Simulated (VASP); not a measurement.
Write the native input for VASP 6.6.1 that does the following.

- Task: single point
- Functional: PBE
- Potentials or basis: VASP PAW PBE potentials, release 64 (Ni, O)
- Cutoff: 520 eV
- k mesh: 7 × 4 × 5
- Occupations: fermi-dirac, width 0.05 eV
- Spin: collinear spin, ferromagnetic start
- Starting moments: [1.0, 1.0, 0.0, 0.0, 0.0, 0.0] μB
- Hubbard terms: Ni d U = 6 eV
- Supercell matrix: [1, 1, 0, -1, 1, 0, 0, 0, 1]
- Further INCAR settings: ALGO = Fast; EDIFF = 1e-07

The structure of NiO2 lies in POSCAR:

```
NiO2
1.0
    1.3993909325      2.4238161948      0.0000000000
   -4.1981727975      2.4238161948      0.0000000000
    0.0000000000      0.0000000000      4.6182730000
Ni O
2 4
Direct
    0.0000000000      0.0000000000      0.5000000000
    0.5000000000      0.5000000000      0.5000000000
    0.5000000000      0.1666666667      0.2939610000
    0.0000000000      0.6666666667      0.2939610000
    0.5000000000      0.8333333333      0.7060390000
    0.0000000000      0.3333333333      0.7060390000
```

The cell comes from a database or a generator and needn't be the stable form of this composition.

The input as run:

INCAR

```
PREC = Accurate ; ENCUT = 520
EDIFF = 1E-7 ; ISMEAR = -1
SIGMA = 0.05 ; LREAL = F
LASPH = T ; NELM = 100
ALGO = Fast ; ISIF = 2
LWAVE = F ; LCHARG = F
ISPIN = 2 ; MAGMOM = 1 1 0 0 0 0
LORBIT = 11 ; LMAXMIX = 4
LDAU = T ; LDAUTYPE = 2
LDAUL = 2 -1 ; LDAUU = 6 0
LDAUJ = 0 0 ; LDAUPRINT = 1
GGA = PE
```

KPOINTS

```
Automatic mesh
0
Gamma
  7 4 5
```

Potentials or basis: VASP PAW PBE potentials, release 64 (Ni, O).

The run is started by

```bash
$ cat potpaw_PBE.64/Ni/POTCAR potpaw_PBE.64/O/POTCAR > POTCAR
$ mpirun -np 1 vasp_std > vasp.out
```

It gave:

```yaml
Pressure: -4.5 GPa
Largest_force: 0.387 eV/Å
Band_gap_on_the_k_mesh: 1.28 eV
Net_moment: 0.00 μB per cell
Valence_electrons_inside_the_program's_atomic_spheres: Ni 9.63; O 4.91
```

Caveat: an odd mesh through Γ misses points on the zone boundary, where band edges often lie.

It took 4.1 min on 1 thread of Intel(R) Xeon(R) Platinum 8488C (Sapphire Rapids), with other jobs on the host, peak memory 0.27 GiB.
